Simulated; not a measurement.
**InTe: stiffness from a series of strains**

```yaml
crystal:
  lattice:
    - [3.61000, 0.00000, 0.00000]
    - [0.00000, 3.61000, 0.00000]
    - [0.00000, 0.00000, 3.61000]
  atoms:
    - { symbol: In, position: [0.00000, 0.00000, 0.00000] }
    - { symbol: Te, position: [0.50000, 0.50000, 0.50000] }
```

Atom numbers follow the list: In1, Te2.

The geometry is COD entry 1537671, unchecked; take it as a test cell.

No spin–orbit coupling, which matters for the heavy atoms here.

Computed with an electronic-structure code, DFT, LDA, all-electron LAPW, scalar-relativistic.

Settings: a Γ-centred 10×10×10 k mesh, Fermi–Dirac smearing of 0.05 eV, basis error target 1 meV/atom, no spin polarisation.

The strain is applied along the Cartesian axes of the cell as listed (the other components stay zero). Fractional coordinates are held (clamped ions).

σ is the change of stress from the unstrained cell, whose pressure is 8.22 GPa (positive in compression); in σ tension is positive, so slopes are stress–strain coefficients at that pressure. In a metal the k mesh adds noise.

Only quantities that a quadratic follows smoothly over the whole series are listed; rougher ones are left out.

```tsv
εxx = εyy	σzz (GPa)	σxx (GPa)
-0.0200	-3.65	-3.96
0.0000	0.00	0.00
0.0100	1.57	1.75
0.0200	3.05	3.27
```

Problem. Fit the series and read off the stiffness at zero strain.

Solution. Least-squares fits y = p0 + p1 x + p2 x² to the rows give σzz (GPa): p1 = 167, p2 = -720; σxx (GPa): p1 = 181, p2 = -890. So 2 C12 = 167 GPa and C11 + C12 = 181 GPa.

Problem. One run, at εxx = εyy = -0.0100, is withheld. Predict its row.

Solution. The fits give -1.76, -1.89; the run gave -1.70, -1.91.

Run times: 5 timed runs behind this (inputs of 2 atoms) took 25 to 37 s of wall time each (median 37 s), on one thread of Arm Neoverse V2. Launch command: `dft run input.yaml --threads 1 --pin off --max-ram 3072MiB --backend cpu --events-out ev --progress --plain --runs-dir out`. The hosts were shared with other jobs. The program was a development build.
